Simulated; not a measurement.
The system is WO3.

```
CELL_PARAMETERS angstrom
7.29800 0.00000 0.00000
-3.64900 6.32025 0.00000
0.00000 0.00000 3.89900
ATOMIC_POSITIONS crystal
W 0.00000 0.50000 0.00000
W 0.50000 0.50000 0.00000
W 0.50000 0.00000 0.00000
O 0.42400 0.21200 0.00000
O 0.21200 0.78800 0.00000
O 0.78800 0.57600 0.00000
O 0.57600 0.78800 0.00000
O 0.78800 0.21200 0.00000
O 0.21200 0.42400 0.00000
O 0.00000 0.50000 0.50000
O 0.50000 0.50000 0.50000
O 0.50000 0.00000 0.50000
```

| Property | Result |
| --- | --- |
| Program | unnamed code |
| Task | relaxation of cell and atoms |
| Functional | PBE |
| Potentials or basis | built-in PAW |
| Cutoff | 420 eV (not typed: the program's choice for these potentials) |
| k mesh | 3 × 3 × 5 |
| Occupations | fermi-dirac, width 0.05 eV |
| Spin | no spin polarisation |

At the start: volume 14.99 Å³/atom.

Task: How do energy, volume and symmetry change on relaxing?

Result: It ends after 7 steps and the volume is 15.29 Å³/atom (+2.0 %); space group P6/mmm (No. 191, to 0.05 Å).

The path:
```tsv
step	energy change (eV)	largest force (eV/Å)	volume (Å³)
1	0.0000	0.0775	179.84
2	-0.2673	0.0792	183.77
3	-0.2721	0.0002	183.27
4	-0.2719	0.0004	183.33
5	-0.2905	0.0006	183.33
6	-0.2900	0.0009	183.51
7	-0.2910	0.0008	183.51
```

Final structure:
```
W O
1.0
     7.44199    0.00000    0.00000
    -3.72100    6.44495    0.00000
     0.00000    0.00000    3.82608
W O
3 9
Cartesian
  -1.8605 3.2225 0.0000
  1.8605 3.2225 0.0000
  3.7210 0.0000 0.0000
  2.3947 1.3826 0.0000
  -1.3263 5.0624 0.0000
  3.7210 3.6798 0.0000
  1.3263 5.0624 0.0000
  5.0473 1.3826 0.0000
  0.0000 2.7652 0.0000
  -1.8605 3.2225 1.9130
  1.8605 3.2225 1.9130
  3.7210 0.0000 1.9130
```

Caveat: the plane-wave basis is chosen anew once the cell has moved, so the energies of steps on either side of that aren't comparable; the pressure holds a Pulay correction of +0.6 GPa for the finite cutoff.

A run of the PBE cell relaxation behind this (12 atoms in its input) needed 16 s of wall time on 4 threads of Arm Neoverse V1, with a peak memory of 0.59 GiB. Command: `dft run input.yaml --threads 4 --pin off --max-ram 11264MiB --backend cpu --events-out ev --progress --plain --runs-dir out`. The host was shared, so the time is rough. The program was a development build.
